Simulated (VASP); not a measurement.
# MgSe: band structure

MgSe, Fm-3m (no. 225), 2 atoms in the cell. R2SCAN; PAW potentials Se, Mg (PBE set).

What the run is for: bands; k points a path segment: 32; Route: KPOINTS_OPT.

## Input

INCAR:
```
SYSTEM = MgSe
METAGGA = R2SCAN ; ISMEAR = 0
SIGMA = 0.03 ; LWAVE = .FALSE.
LCHARG = .FALSE. ; NBANDS = 16
PREC = Accurate ; LASPH = .TRUE.
LREAL = .FALSE. ; ALGO = Normal
EDIFF = 1E-7 ; NELM = 120
GGA_COMPAT = .FALSE. ; ENCUT = 500
EFERMI = MIDGAP ; LMIXTAU = .TRUE.
```

KPOINTS:
```
Automatic mesh
0
Gamma
  11 11 11
  0 0 0
```

KPOINTS_OPT:
```
path GXWKGLUWLK,UX
32
line-mode
reciprocal
 0.0000000000  0.0000000000  0.0000000000  G
 0.5000000000  0.0000000000  0.5000000000  X

 0.5000000000  0.0000000000  0.5000000000  X
 0.5000000000  0.2500000000  0.7500000000  W

 0.5000000000  0.2500000000  0.7500000000  W
 0.3750000000  0.3750000000  0.7500000000  K

 0.3750000000  0.3750000000  0.7500000000  K
 0.0000000000  0.0000000000  0.0000000000  G

 0.0000000000  0.0000000000  0.0000000000  G
 0.5000000000  0.5000000000  0.5000000000  L

 0.5000000000  0.5000000000  0.5000000000  L
 0.6250000000  0.2500000000  0.6250000000  U

 0.6250000000  0.2500000000  0.6250000000  U
 0.5000000000  0.2500000000  0.7500000000  W

 0.5000000000  0.2500000000  0.7500000000  W
 0.5000000000  0.5000000000  0.5000000000  L

 0.5000000000  0.5000000000  0.5000000000  L
 0.3750000000  0.3750000000  0.7500000000  K

 0.6250000000  0.2500000000  0.6250000000  U
 0.5000000000  0.0000000000  0.5000000000  X
```

POSCAR:
```
MgSe
1.0
    0.0000000000      2.7255000000      2.7255000000
    2.7255000000      0.0000000000      2.7255000000
    2.7255000000      2.7255000000      0.0000000000
Se Mg
1 1
Direct
    0.5000000000      0.5000000000      0.5000000000
    0.0000000000      0.0000000000      0.0000000000
```

Commands:
```
cat potpaw_PBE.64/Se/POTCAR potpaw_PBE.64/Mg/POTCAR > POTCAR
mpirun -np 1 vasp_std > vasp.out
```

## Result

- Gap on the path (eV): 2.461
- Direct gap on the path (eV): 3.496
- Smallest gap over path and mesh (eV): 2.461
- Fermi level (eV): 4.242

Limits: r2SCAN gaps are mostly well below measured ones.

VASP 6.6.1 took 388 s on 1 core (Intel Xeon Platinum 8488C (Sapphire Rapids)), a shared host.
